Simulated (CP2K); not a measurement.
YSb:

```xyz
2
Lattice="4.3770 0.0000 0.0000 2.1885 3.7906 0.0000 2.1885 1.2635 3.5738" Properties=species:S:1:pos:R:3 pbc="T T T"
Sb    0.0000    0.0000    0.0000
Y     4.3770    2.5271    1.7869
```

Base run:

```yaml
Program: CP2K 2026.2
Functional: PBE
Potentials_or_basis: GTH_POTENTIALS Sb GTH-PBE-q5, Y GTH-PBE-q11; DZVP-MOLOPT-SR-GTH basis
Density_cutoff: 6123 eV
k_mesh: 6 × 6 × 6
Occupations: fermi-dirac, width 0.05 eV
Spin: no spin polarisation
Hubbard_terms: Y d U = 6.0 eV
```

Its results: band gap on the k mesh 0.06 eV, indirect (least direct gap 1.55 eV).

The run is repeated on the same cell with these changes: hubbard terms from Y d U = 6.0 eV to Y d U = 4.0 eV. What comes out?

Band gap on the k mesh none (metal or under the smearing width).

Caveats: this program's U acts on Mulliken populations of all basis functions of the shell, so it isn't the U of plane-wave codes; energies scatter by some meV and the pressure isn't listed; the basis of atomic orbitals isn't converged, which shifts pressures, moduli and gaps; the U is typed as a test and isn't derived for this compound; spin-orbit coupling is left out, which moves the levels of the heavy elements (some runs); the run breaks the cell's symmetry a little (some runs); U without spin polarisation on a metal has little footing (some runs).

A k mesh can miss the band edges.

Two timed runs behind this (PBE+U single point; inputs of 2 atoms) needed 50 s of wall time each, on one thread of Arm Neoverse V1. Launch command: `OMP_NUM_THREADS=1 cp2k.psmp -i ysb_scf.inp -o ysb_scf.out`. The hosts were shared with other jobs.
